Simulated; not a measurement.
A crystal relaxed with r2SCAN in a plane-wave code has space group R-3m:H (No. 166) and a = 3.085 Å, c = 17.023 Å.

```csv
atom,site,x,y,z
Cu,3a,0.0000,0.0000,0.0000
Xx,3b,0.6667,0.3333,0.8333
O,6c,0.0000,0.0000,0.8928
```

With r2SCAN the valence top lies at k = (-0.005, 0.359, -0.365) and the conduction bottom at k = (0.096, 0.422, 0.422), 0.99 eV higher; the smallest vertical gap, at k = (0.100, 0.400, 0.400), is 1.48 eV. HSE06 gives an indirect gap of 2.25 eV, from k = (-0.005, 0.359, -0.365) to k = (0.096, 0.422, 0.422); the least direct gap is 3.00 eV at k = (0.100, 0.400, 0.400). Meshes: r2SCAN 10×10×10, HSE06 6×6×6. r2SCAN's ε∞ is 10.3 along x and y, 8.6 along z.

Problem. Which element is Xx?
A. Co
B. Ir
C. Rh

Solution. C. Xx is Rh: CuRhO₂ (R-3m) from a database structure. Cu is surrounded by 2 O at 1.83 Å; Rh is surrounded by 6 O at 2.05 Å; O is surrounded by 1 Cu at 1.83 Å and 3 Rh at 2.05 Å.

Spin-unpolarised throughout; all numbers are computed.

The runs are scalar-relativistic, without spin-orbit coupling.

Where an edge lies off the special points, it is a point of the mesh or the k point where a search put PBE's edge or least direct gap, reused for the other functionals, whose own edges may lie a little apart.

Coordinates of k points refer to the reciprocal vectors of the primitive cell of the runs.

Timing: 8 timed runs behind this (inputs of 4 atoms) took 4.4 s to 5.3 min of wall time each (median 24 s), on 2 threads of Arm Neoverse V2. Among them: PBE band structure, 5.5 s; r2SCAN single point, 11 s; PBE relaxation, 20 s; r2SCAN relaxation, 29 s; HSE06 single point, 3 min. This isn't a like-for-like benchmark. The hosts were shared with other jobs. The program was a development build.
